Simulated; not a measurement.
# BN: stress in a strained cell

Aim: deform BN (zz strain of +3 %) and compute stress, forces and field gradients with LAPW, PAW and all-electron datasets made for the crystal.

Method: DFT PBEsol, scalar-relativistic.

### 1 The system as given

The structure is hexagonal, space group P6_3/mmc (No. 194). The conventional cell has a = 2.504 Å, b = 2.504 Å, c = 6.661 Å, α = 90.00°, β = 90.00°, γ = 120.00°. B (site symmetry -6m2) is surrounded by 3 N at 1.45 Å. N (site symmetry -6m2) is surrounded by 3 B at 1.45 Å.

Structure file:

```cif
data_structure
_symmetry_space_group_name_H-M 'P 1'
_symmetry_Int_Tables_number 1
_cell_length_a 2.5040
_cell_length_b 2.5040
_cell_length_c 6.6612
_cell_angle_alpha 90.000
_cell_angle_beta 90.000
_cell_angle_gamma 120.000
_cell_volume 36.17
loop_
_atom_site_label
_atom_site_type_symbol
_atom_site_fract_x
_atom_site_fract_y
_atom_site_fract_z
_atom_site_occupancy
B1 B 0.33333 0.66667 0.25000 1
B2 B 0.66667 0.33333 0.75000 1
N1 N 0.33333 0.66667 0.75000 1
N2 N 0.66667 0.33333 0.25000 1
```

Atoms are numbered in the order of the input: B1, B2, N3, N4.

### 2 The deformed structure

Space group P6_3/mmc before, P6_3/mmc after.

### 3 LAPW, all electrons

Contents of input.yaml:

```yaml
crystal:
  lattice:
    - [2.5039917043, 0.0, 0.0]
    - [-1.2519958522, 2.1685204268, 0.0]
    - [0.0, 0.0, 6.861036]
  atoms:
    - { symbol: B, position: [0.3333333333, 0.6666666667, 0.25] }
    - { symbol: B, position: [0.6666666667, 0.3333333333, 0.75] }
    - { symbol: "N", position: [0.3333333333, 0.6666666667, 0.75] }
    - { symbol: "N", position: [0.6666666667, 0.3333333333, 0.25] }
kpoints:
  mp_grid: { grid: [11, 11, 4] }
  band_path:
    path:
      - [0.0, 0.0, 0.0]
      - [0.5, 0.0, 0.0]
      - [0.3333333333, 0.3333333333, 0.0]
      - [0.0, 0.0, 0.0]
      - [0.0, 0.0, 0.5]
      - [0.5, 0.0, 0.5]
      - [0.3333333333, 0.3333333333, 0.5]
      - [0.0, 0.0, 0.5]
      - [0.5, 0.0, 0.5]
    npoints: 5
scf:
  occupations: { method: fermi_dirac, width: 0.02 }
hamiltonian:
  xc: pbesol
  pseudopotentials: { kind: all_electron, lapw: { basis_error: 0.001 } }
output:
  forces: true
  stress: true
  eigenvalues: true
```

Launch:

```
dft run input.yaml --threads 1 --pin off --max-ram 6144MiB --backend cpu --events-out ev --progress --plain --runs-dir out
```

### 4 Frozen-core PAW

Contents of input.yaml:

```yaml
crystal:
  lattice:
    - [2.5039917043, 0.0, 0.0]
    - [-1.2519958522, 2.1685204268, 0.0]
    - [0.0, 0.0, 6.861036]
  atoms:
    - { symbol: B, position: [0.3333333333, 0.6666666667, 0.25] }
    - { symbol: B, position: [0.6666666667, 0.3333333333, 0.75] }
    - { symbol: "N", position: [0.3333333333, 0.6666666667, 0.75] }
    - { symbol: "N", position: [0.6666666667, 0.3333333333, 0.25] }
kpoints:
  mp_grid: { grid: [11, 11, 4] }
scf:
  occupations: { method: fermi_dirac, width: 0.02 }
hamiltonian:
  xc: pbesol
  pseudopotentials: { kind: paw }
output:
  forces: true
  stress: true
  eigenvalues: true
  efg: { contact_densities: true }
```

### 5 Datasets made for this crystal

input.yaml: that of step 4 with these lines changed.

```diff
@@ -16,3 +16,3 @@
   xc: pbesol
-  pseudopotentials: { kind: paw }
+  pseudopotentials: { kind: all_electron, datasets: crystal }
 output:
```

(Steps that only read results are left out.)

**Question.** What will these runs give? Wanted: pressure; largest shear or deviatoric stress.

As calculated:

| quantity | value |
| --- | --- |
| pressure | LAPW 0.19, PAW 0.22, crystal datasets 0.19 GPa |
| largest shear or deviatoric stress (LAPW) | 0.12 GPa |

What this shows: The largest part of the stress beyond the pressure is 0.12 GPa in size, in the zz component; the atoms are carried along and not relaxed. No run of the undeformed cell stands beside it, so the pressure holds what the given cell had before the change. PAW: stress within 0.04 GPa of LAPW. Crystal datasets: stress within 0.01 GPa of LAPW.

**Sources of the measured values.**

Q: Is the gap direct or indirect, and at what energy does it appear?

A: In bulk crystals it is indirect. Photoluminescence at 8 K from crystals grown at high pressure and temperature shows phonon-assisted lines at 5.76, 5.79, 5.86 and 5.89 eV, which the authors take as proof of an indirect gap [3]. Reflectance of a bulk crystal at 10 K has a maximum at 6.1 eV, assigned to direct excitons [6]. A film laid down on sapphire by pulsed laser deposition absorbs most strongly near 214 nm at room temperature, and a Tauc plot was read as a direct gap of about 5.95 eV [8]. That reading is doubtful as a band gap, since the Tauc construction assumes band-to-band absorption without excitonic effects and the edge here is strongly excitonic. An exciton lies below the quasiparticle gap of its own kind, direct or indirect, by its binding energy, some tenths of an eV, and the phonon-assisted lines lie lower still by the energy of the emitted phonon.

Q: How wide are the valence bands?

A: Angle-resolved photoemission at 25 K, on a bulk-like flake exfoliated onto Nb-doped TiO₂, gives 6.8 eV for the π band and 19.4 eV for the π and σ bands together [5].

Q: What are the zone-centre phonon frequencies?

A: The high-frequency in-plane E₂g Raman mode lies at 1366.6 ± 0.2 cm⁻¹ as a mean over six bulk crystals [1], and at 1365.46 ± 0.04 cm⁻¹ in a floating-zone crystal of natural isotopic composition at 295 K [2]. The difference of 1.1 cm⁻¹ exceeds both stated errors and may come from spectrometer calibration. The interlayer shear mode of the same floating-zone crystal is at 51.78 ± 0.09 cm⁻¹ [2]. The infrared-active in-plane E₁u TO mode, fitted to room-temperature reflectance of three epitaxial films on sapphire between 8 and 60 nm thick, falls between 1367.15 and 1368.66 cm⁻¹ [7]; strain may contribute to this spread.

Q: How strongly do the layers bind?

A: Force microscopy on small mesas in ambient air at room temperature gives a cohesion energy of 0.326 ± 0.026 J/m² when the layers are pulled apart and 0.372 ± 0.015 J/m² when they are sheared [4]. The authors suggest that a little friction raises the shear result [4]. The first value is therefore the better one to set beside a calculated interlayer binding energy.

Q: What does pressure do?

A: Earlier work quoted in [3] found that the absorption edge moves down by 36 ± 1 meV/GPa up to 2.3 GPa. Other earlier measurements, also quoted there, show the high- and low-frequency E₂g modes rising by about 4 and 5 cm⁻¹/GPa between 0 and 11 GPa, and place the change to wurtzite BN near 13 GPa [3]. That pressure probably marks a kinetic onset on compression, so it is not a test of the enthalpy crossing between the two phases.

Sources

[1] "Raman Signature and Phonon Dispersion of Atomically Thin Boron Nitride" (2020, arXiv:2008.01656)
[2] "Growth of hexagonal BN crystals by traveling-solvent floating zone" (2024, arXiv:2412.17195)
[3] "Spontaneous emission of color centers at 4eV in hexagonal boron nitride under hydrostatic pressure" (2019, arXiv:1905.07985)
[4] "Direct measurements of interfacial adhesion in 2D materials and van der Waals heterostructures in ambient air" (2020, doi:10.1038/s41467-020-19411-7)
[5] "Electronic Structure of Exfoliated and Epitaxial Hexagonal Boron Nitride" (2018, arXiv:1807.11252)
[6] "Direct band-gap crossover in epitaxial monolayer boron nitride" (2019, doi:10.1038/s41467-019-10610-5)
[7] "Temperature induced giant shift of phonon energy in epitaxial boron nitride layers" (2022, arXiv:2204.12905)
[8] "Unidirectional domain growth of hexagonal boron nitride thin films" (2022, arXiv:2208.09469)

Timing: 3 timed runs behind this (inputs of 4 atoms) took 1.6 to 14 s of wall time each, on one thread of Intel Xeon Platinum 8488C (Sapphire Rapids). The hosts were shared, and the program was a development build.
